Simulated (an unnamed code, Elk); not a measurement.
**Do Elk and the unnamed code agree on Mg₂Sn (Fm-3m)?**

```
Mg Sn
1.0
     0.00000    3.36950    3.36950
     3.36950    0.00000    3.36950
     3.36950    3.36950    0.00000
Mg Sn
2 1
Cartesian
  1.6847 1.6847 1.6847
  5.0542 5.0542 5.0542
  0.0000 0.0000 0.0000
```

Cell and positions are as listed in the database, not relaxed. Both programs use PBEsol, scalar-relativistic bands, a 6×6×6 mesh for the density and a 10×10×10 mesh for the levels. Elk 11.2.3 with local patches: APW+lo, RKmax 7.5, extra and conduction local orbitals on the fine mesh. The unnamed code: LAPW with a basis error target of 1 meV/atom.

How do the interband spectra along x compare, as means of ε₂ over windows of 3 eV (independent particles; Gaussian lines of σ = 0.15 eV in the unnamed code, Lorentzian lines of half width 0.14 eV in Elk)?

```tsv
window (eV)	Elk	unnamed code	unnamed code/Elk
3 to 6	7.95	8.06	1.01
6 to 9	0.76	0.62	0.81
9 to 12	0.21	0.17	0.79
12 to 15	0.14	0.12	0.88
15 to 18	0.08	0.07	–
18 to 21	0.04	0.03	–
21 to 24	0.06	0.05	–
24 to 27	0.10	0.09	–
```

Lorentzian tails move some weight between windows, most of all next to a gap or a strong peak.

Caveats: coarse k mesh; the listed cell is idealised, measured hot or off later refinements; these sums move with the mesh, by several per cent and more for small sheets; Fermi surface not resolved by the mesh.

Wall time with 3 atoms in the input: PBEsol band structure in the unnamed code, 84 s on one thread of Arm Neoverse V2. The times give a sense of scale. The hosts were shared, so the times are rough. The unnamed code was a development build.
